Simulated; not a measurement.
## ZrRu₂: reading a single point

```yaml
crystal:
  lattice:
    - [5.21413, 0.00000, 0.00000]
    - [-2.60706, 4.51557, 0.00000]
    - [0.00000, 0.00000, 8.63003]
  atoms:
    - { symbol: Zr, position: [0.33330, 0.66670, 0.05800] }
    - { symbol: Zr, position: [0.66660, 0.33330, 0.55800] }
    - { symbol: Zr, position: [0.33330, 0.66670, 0.44200] }
    - { symbol: Zr, position: [0.66670, 0.33340, 0.94200] }
    - { symbol: Ru, position: [0.83300, 0.66600, 0.25000] }
    - { symbol: Ru, position: [0.16700, 0.83300, 0.75000] }
    - { symbol: Ru, position: [0.33400, 0.16700, 0.25000] }
    - { symbol: Ru, position: [0.16700, 0.33400, 0.75000] }
    - { symbol: Ru, position: [0.83300, 0.16700, 0.25000] }
    - { symbol: Ru, position: [0.66600, 0.83300, 0.75000] }
    - { symbol: Ru, position: [0.00000, 0.00000, 0.00000] }
    - { symbol: Ru, position: [0.00000, 0.00000, 0.50000] }
```

Method: PBE, no spin polarisation; PAW, plane waves to 420 eV, 8×8×4 Γ-centred mesh, fermi-dirac occupations (width 0.1 eV), atoms fixed.

Q: Is the cell too large or too small?

A: The pressure is -3.9 GPa (compression positive), so with the atoms held at these fractions the cell would first shrink. The principal stresses -4.6, -3.5, -3.5 GPa differ, so its shape would change too.

Q: Metal or insulator?

A: It is a metal, with about 14 states/eV a cell as the mean within 0.25 eV of the Fermi level, mostly Ru d (71 %) and Zr d (22 %).

Q: Is it stable against the elements?

A: -0.35 eV an atom against the elements' usual phases (free molecules for gases, crystals otherwise, with no correction for O₂ or N₂), so it is bound against them; other compounds may still compete. Relaxing would lower it.

Q: How is the charge shared?

A: Bader charges in e: Zr +1.46, Ru -0.73. In the mean Zr gives up most and Ru takes most.

Origin: a database entry at a rescaled volume.

The run behind this (12 atoms in its input) needed 2.2 min of wall time on one thread (processor not recorded). The program was a development build.
